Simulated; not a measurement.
An input for NaCaNb2O6F

```yaml
crystal:
  lattice:
    - [-3.719369, 3.765405, 5.287774]
    - [3.719369, -3.765405, 5.287774]
    - [3.719369, 3.765405, -5.287774]
  atoms:
    - { symbol: Na, position: [0.5, 0.0, 0.0] }
    - { symbol: Na, position: [0.5, 0.5, 0.5] }
    - { symbol: Ca, position: [0.5, 0.5, 0.0] }
    - { symbol: Ca, position: [0.0, 0.5, 0.5] }
    - { symbol: Nb, position: [0.5, 0.0, 0.5] }
    - { symbol: Nb, position: [0.0, 0.0, 0.5] }
    - { symbol: Nb, position: [0.0, 0.0, 0.0] }
    - { symbol: Nb, position: [0.0, 0.5, 0.0] }
    - { symbol: O, position: [0.683055, 0.926659, 0.36317] }
    - { symbol: O, position: [0.686606, 0.936606, 0.75] }
    - { symbol: O, position: [0.683055, 0.319885, 0.756396] }
    - { symbol: O, position: [0.063489, 0.926659, 0.743604] }
    - { symbol: O, position: [0.316945, 0.073341, 0.63683] }
    - { symbol: O, position: [0.313394, 0.063394, 0.25] }
    - { symbol: O, position: [0.063489, 0.319885, 0.13683] }
    - { symbol: O, position: [0.072584, 0.322584, 0.75] }
    - { symbol: O, position: [0.316945, 0.680115, 0.243604] }
    - { symbol: O, position: [0.936511, 0.073341, 0.256396] }
    - { symbol: O, position: [0.936511, 0.680115, 0.86317] }
    - { symbol: O, position: [0.927416, 0.677416, 0.25] }
    - { symbol: F, position: [0.631782, 0.381782, 0.25] }
    - { symbol: F, position: [0.368218, 0.618218, 0.75] }
kpoints:
  mp_grid: { grid: [4, 4, 4] }
scf:
  occupations: { method: fermi_dirac, width: 0.02 }
  max_iter: 1
hamiltonian:
  xc: pbe
  pseudopotentials: { kind: paw }
output:
  forces: true
  stress: true
  populations: true
  efg:
    quadrupole_moments_barn: { Na: 0.104, Ca: -0.0408, Nb: -0.32, O: -0.02558 }
    contact_densities: true
```

```sh
dft run input.yaml --threads 1 --pin off --max-ram 2560MiB --backend cpu --events-out ev --progress --plain --runs-dir out
```

(1) What happens when this input is run?

## Answers

(1) The calculation stopped without meeting its thresholds. The input holds a cap of too few SCF iterations. The program says:

```
Error: did not converge after 1 iterations: dr2 = 8.39e-3 (threshold 1.00e-7), under the density mixer `msr1`, which `scf.mixing.algorithm: auto` chose by the deck's other keys (type `scf.mixing.algorithm: msr1` to keep it); raise `scf.max_iter`, which need not help a stalled SCF, or adjust the mixing (`scf.mixing`) or, under a smearing, its width (`scf.occupations.width`, in either direction: another width is another result) …
```

```
SCF iter   1: F=—  HF=-33269.169285 eV  |F-HF|=—  |Δ(HF+E_count)|=         —  Δρ=2.00e-3  dr2=8.39e-3  ethr=1.77e-3  ⟨swp⟩=8.0  Hψ=19714  notcnv=0
```

Against a sound input the change was `scf.max_iter`: not typed → 1.

With the sound settings the run converges and gives V_zz (10²¹ V/m²) Na -0.76 (η 0.18), Ca -3.62 (η 0.12), Nb5 3.72 (η 0.51), Nb6 5.45 (η 0.28), O9 -1.22 (η 0.14), O10 0.74 (η 0.73), among others; a site carries the number of its first atom in the input. The largest force is 0.3 eV/Å, so the atoms aren't at the calculated equilibrium and relaxing them would move these values. Without spin–orbit coupling (the program notes it for Nb) the gradients can shift by some per cent, and by up to a factor of two, as the program warns.

Timing: of two timed runs behind this (inputs of 22 atoms; 1 unconverged or failed), the shorter lasted 15 s of wall time and the longer 43 s, on one thread of Intel Xeon Platinum 8488C (Sapphire Rapids). The hosts were shared, and the program was a development build.
